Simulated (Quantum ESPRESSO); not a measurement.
A run of Quantum ESPRESSO 7.5:

Contents of pw.in:

```
&CONTROL
  calculation = 'scf'
  prefix = 'pwscf'
  outdir = './tmp'
  pseudo_dir = './pseudo'
  tprnfor = .true.
  tstress = .true.
  disk_io = 'nowf'
/
&SYSTEM
  ibrav = 0
  nat = 2
  ntyp = 2
  ecutwfc = 55
  ecutrho = 440
  nbnd = 14
  occupations = 'smearing'
  smearing = 'fd'
  degauss = 0.00367493
/
&ELECTRONS
  conv_thr = 4d-10
  electron_maxstep = 120
  mixing_beta = 0.5
/
ATOMIC_SPECIES
Ti    47.8670 ti_pbe_v1.4.uspp.F.UPF
Si    28.0850 Si.pbe-n-rrkjus_psl.1.0.0.UPF
CELL_PARAMETERS angstrom
   3.7989490000    0.0000000000    0.0000000000
   0.0000000000    1.8066970000    2.1394810000
   0.0000000000   -1.8066970000    2.1394810000
ATOMIC_POSITIONS crystal
Ti     0.0000000000    0.0448360000    0.0448360000
Si     0.5000000000    0.5566640000    0.5566640000
K_POINTS automatic
7 10 10 0 0 0
```

Potentials or basis: SSSP 1.3 efficiency PBE.

Launch:

```console
$ OMP_NUM_THREADS=1 pw.x -in pw.in > pw.out
```

Hardware: 1 thread of Arm Neoverse V1, with other jobs on the host.

Task: How long does it take, and how much memory?

Result: Run time: 33 s on 1 thread of Arm Neoverse V1, with other jobs on the host, peak memory 0.17 GiB. Counts: scf iterations 9, k pools 1, bands 14, k points 124, g dense 30875.
